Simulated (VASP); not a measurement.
LaHg:

```
La Hg
1.0
     3.86400    0.00000    0.00000
     0.00000    3.86400    0.00000
     0.00000    0.00000    3.86400
La Hg
1 1
Direct
  0.50000 0.50000 0.50000
  0.00000 0.00000 0.00000
```

| Item | Value |
| --- | --- |
| Program | VASP 6.6.1 |
| Task | relaxation of cell and atoms |
| Functional | PBE |
| Potentials or basis | VASP PAW PBE potentials, release 64 (La, Hg) |
| Cutoff | 600 eV |
| k mesh | 12 × 12 × 12 |
| Occupations | gaussian, width 0.1 eV |
| Spin | no spin polarisation |

At the start: pressure 2.2 GPa; volume 28.85 Å³/atom.

Problem. How do energy, volume and symmetry change on relaxing?

Solution. Over 3 steps the energy falls by 7.4 meV/atom and the volume is 29.99 Å³/atom (+4.0 %); space group Pm-3m (No. 221, to 0.05 Å).

The path:
```tsv
step	energy change (eV)	largest force (eV/Å)	pressure (GPa)	volume (Å³)
1	0.0000	0.0000	2.16	57.69
2	-0.0123	0.0000	-0.79	61.00
3	-0.0148	0.0000	0.03	59.98
```

Final structure:
```yaml
crystal:
  lattice:
    - [3.91453, 0.00000, 0.00000]
    - [0.00000, 3.91453, 0.00000]
    - [0.00000, 0.00000, 3.91453]
  atoms:
    - { symbol: La, position: [0.50000, 0.50000, 0.50000] }
    - { symbol: Hg, position: [0.00000, 0.00000, 0.00000] }
```

Cost: the PBE cell relaxation behind this (2 atoms in its input) took 3.3 min of wall time on one MPI rank of Intel Xeon Platinum 8488C (Sapphire Rapids). Command: `mpirun -np 1 vasp_std > vasp.out`. The host was shared, so the time is rough.
